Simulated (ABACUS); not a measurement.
Crystal: HgF2.

```
Hg F
1.0
     0.00000    2.77000    2.77000
     2.77000    0.00000    2.77000
     2.77000    2.77000    0.00000
Hg F
1 2
Direct
  0.00000 0.00000 0.00000
  0.75000 0.75000 0.75000
  0.25000 0.25000 0.25000
```

```yaml
Program: ABACUS 3.10.1
Task: single point
Functional: PBEsol
Potentials_or_basis: PseudoDojo NC SR 0.4.1 PBEsol standard
Cutoff: 1143 eV
Density_cutoff: 4572 eV
Basis: plane waves
k_mesh: 8 × 8 × 8
Occupations: fermi-dirac, width 0.05 eV
Spin: no spin polarisation
```

On this cell: pressure -0.4 GPa; largest force zero by symmetry; band gap on the k mesh 0.80 eV, direct.

The same run follows on a disturbed copy (atoms moved at random, drawn with an rms of 0.05 Å):

```xyz
3
Lattice="0.0000 2.7700 2.7700 2.7700 0.0000 2.7700 2.7700 2.7700 0.0000" Properties=species:S:1:pos:R:3 pbc="T T T"
Hg    0.0065   -0.0483   -0.0473
F     4.1433    4.1625    4.1658
F     1.3875    1.3830    1.4226
```

Question: What does the disturbed cell give?

Answer: The energy moves by +5.5 meV/atom; pressure 0.0 GPa; largest force 0.354 eV/Å; band gap on the k mesh 0.77 eV, direct.

Forces in eV/Å, atoms in the order of the input:
```
Hg  -0.054  0.205  0.284
F    0.019 -0.112 -0.085
F    0.035 -0.093 -0.198
```

Stress tensor (GPa, compression positive):
```
 0.06 -0.07 -0.06
-0.07 -0.04  0.25
-0.06  0.25 -0.11
```

Caveats: spin-orbit coupling is left out, which moves the levels of the heavy elements.

Cost: of two timed runs behind this (PBEsol single point; inputs of 3 atoms), the shorter took 7.8 s of wall time and the longer 71 s, on 4 MPI ranks of Intel Xeon 6975P-C (Granite Rapids). Launch command: `OMP_NUM_THREADS=1 mpirun -np 4 abacus > log`. The hosts were shared with other jobs.
